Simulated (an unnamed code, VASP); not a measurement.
**Two plane-wave programs on CuO**

INCAR

```
PREC = Accurate
ENCUT = 520
EDIFF = 1E-7
ISMEAR = -1
SIGMA = 0.05
LREAL = F
LASPH = T
NELM = 60
ALGO = Normal
ISIF = 2
LWAVE = F
LCHARG = F
GGA = PS
NBANDS = 25
```

KPOINTS

```
Automatic mesh
0
Gamma
  8 8 5
```

Contents of POSCAR:

```
CuO
1.0
    1.9909680000     -2.1535500000      0.0000000000
    1.9909680000      2.1535500000      0.0000000000
    0.0000000000      0.0000000000      5.1559280000
Cu O
2 2
Direct
    0.5000000000      0.0000000000      0.0000000000
    0.0000000000      0.5000000000      0.5000000000
    0.5000000000      0.5000000000      0.2500000000
    0.5000000000      0.5000000000      0.7500000000
```

Contents of input.yaml:

```yaml
crystal:
  lattice:
    - [1.990968, -2.15355, 0.0]
    - [1.990968, 2.15355, 0.0]
    - [0.0, 0.0, 5.155928]
  atoms:
    - { symbol: Cu, position: [0.5, 0.0, 0.0] }
    - { symbol: Cu, position: [0.0, 0.5, 0.5] }
    - { symbol: O, position: [0.5, 0.5, 0.25] }
    - { symbol: O, position: [0.5, 0.5, 0.75] }
hamiltonian:
  xc: pbesol
  pseudopotentials: { kind: paw }
kpoints:
  mp_grid: { grid: [8, 8, 5] }
  band_path:
    path:
      - [[0.0, 0.0, 0.0], [0.463677429, 0.463677429, 0.0], [0.0, 0.5, 0.0], [0.0, 0.5, 0.5], [0.463677429, 0.463677429, 0.5], [0.0, 0.0, 0.5], [0.0, 0.0, 0.0], [-0.5, 0.5, 0.0], [-0.463677429, 0.536322571, 0.0], [-0.463677429, 0.536322571, 0.5], [-0.5, 0.5, 0.5], [-0.5, 0.5, 0.0]]
      - [[0.0, 0.0, 0.5], [-0.5, 0.5, 0.5]]
    npoints: 14
scf:
  occupations: { method: fermi_dirac, width: 0.05 }
  n_extra_bands: 10
output:
  forces: true
  stress: true
  eigenvalues: true
  fatbands: false
```

Measurements of this composition are mostly on another form, of space group No. 15.

Alike in both runs: functional PBEsol; k mesh 8 × 8 × 5; occupations fermi-dirac, width 0.05 eV; no spin polarisation.

```csv
,VASP,unnamed code
version,VASP 6.6.1,unnamed code
potentials or method,"VASP PAW PBE potentials, release 64 (Cu, O)",unnamed-code PAW
plane-wave cutoff (eV),520,420
valence electrons in the cell,34,50
task,single point,band structure
```

|  | VASP | unnamed code | unnamed code less VASP |
| --- | --- | --- | --- |
| gap on the k mesh at the Fermi level (eV) | none | none | - |
| pressure (GPa) | -5.4 | -6.0 | -0.67 |
| largest component of the traceless stress (GPa) | 1.40 | 1.62 | +0.216 |

A gap of «none» marks a metal or a gap that the smearing closes. With one functional, cell and mesh, what is left measures potentials, basis and numerics. The two sets of potentials don't hold the same shells in valence.

Caveats: the run has no spin polarisation; semilocal functionals often make such compounds metallic where correlation or magnetic order opens a gap, which also shifts bond lengths; the PAW data sets were made with another functional, which shifts forces and pressure a little (VASP); the pressure holds a Pulay correction of +0.7 GPa for the finite cutoff (unnamed code); the PAW data sets come from PBE, with cores solved anew for the run's functional, which leaves a small shift of forces and pressure (unnamed code).

How long it took:

- unnamed code: 20 s of wall time on 2 threads of an Intel Xeon at 2.5 GHz (Skylake/Cascade Lake), started by `dft run input.yaml --threads 2 --pin off --max-ram 5632MiB --backend cpu --events-out ev --progress --plain --runs-dir out`.

Each run was timed once on a shared host, so it is rough. A run may also have computed things that aren't shown. The unnamed code was a development build.
